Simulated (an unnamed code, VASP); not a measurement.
HfH2 in VASP and in the unnamed code

```
Hf H
1.0
    -1.70350    1.70350    2.13599
     1.70350   -1.70350    2.13599
     1.70350    1.70350   -2.13599
Hf H
1 2
Direct
  0.00000 0.00000 0.00000
  0.25000 0.75000 0.50000
  0.75000 0.25000 0.50000
```

Change from the starting cell: volume scaled by 0.94.

Alike in both runs: task single point; functional PBE; k mesh 11 × 11 × 11; occupations fermi-dirac, width 0.05 eV; no spin polarisation.

```csv
,VASP,unnamed code
version,VASP 6.6.1,unnamed code
potentials or method,"VASP PAW PBE potentials, release 64 (Hf_pv, H)",unnamed-code PAW
plane-wave cutoff (eV),520,420
valence electrons in the cell,12,28
```

```csv
,VASP,unnamed code,unnamed code less VASP
gap on the k mesh at the Fermi level (eV),none,none,-
pressure (GPa),8.8,9.6,+0.82
largest component of the traceless stress (GPa),1.02,1.07,+0.049
```

A gap of «none» marks a metal or a gap that the smearing closes. The functional is the same, so the differences come from potentials, cutoffs and numerics. The two sets of potentials don't hold the same shells in valence.

Spin-orbit coupling is left out, which matters for the levels of Hf.

Time and hardware:

|  | VASP | unnamed code |
| --- | --- | --- |
| wall time | not given | 2.2 s |
| run on | 1 core | 2 threads |
| processor | AMD EPYC 7R43 (Zen 3) | Arm Neoverse V1 |
| launch command | `mpirun -np 1 vasp_std > vasp.out` | `dft run input.yaml --threads 2 --pin off --max-ram 5120MiB --backend cpu --events-out ev --progress --plain --runs-dir out` |

Each run was timed once on a shared host, so it is rough. A time includes anything else that the run computed. The unnamed code was a development build. These times show the scale of the cost.
